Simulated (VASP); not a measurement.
# Deformation potentials in VASP: time against cutoff (eV)

VASP 6.6.1, PBE. In each row only this setting changes. Both runs of a row used the same kind of processor and as many cores (4 or 8) on a shared host; rows can differ in both.

| Material | Atoms | Cutoff (eV), loosest | Time (s) | Cutoff (eV), tightest | Time (s) | Ratio |
|---|---|---|---|---|---|---|
| Si (Fd-3m) | 2 | 200 | 11 | 400 | 20 | 1.9 |
| KBr (Fm-3m) | 2 | 200 | 20 | 420 | 29 | 1.4 |
| BN (F-43m) | 2 | 300 | 17 | 640 | 30 | 1.7 |
| MgS (Fm-3m) | 2 | 200 | 26 | 420 | 31 | 1.2 |
| InP (F-43m) | 2 | 210 | 22 | 410 | 37 | 1.7 |
| KCl (Fm-3m) | 2 | 200 | 64 | 420 | 84 | 1.3 |
| GaN (F-43m) | 2 | 320 | 44 | 640 | 92 | 2.1 |
| AgCl (Cmcm) | 4 | 210 | 121 | 420 | 152 | 1.3 |
| ZnO (P6_3mc) | 4 | 300 | 173 | 640 | 211 | 1.2 |

The tightest run takes 1.2 to 2.1 times as long as the loosest, 1.4 times in the median. These times include fixed costs, such as the start and steps that the setting doesn't touch.

Hardware used for the timed runs behind this: 4 to 8 MPI ranks of various AMD EPYC and Intel Xeon processors. The machines were shared with other jobs.
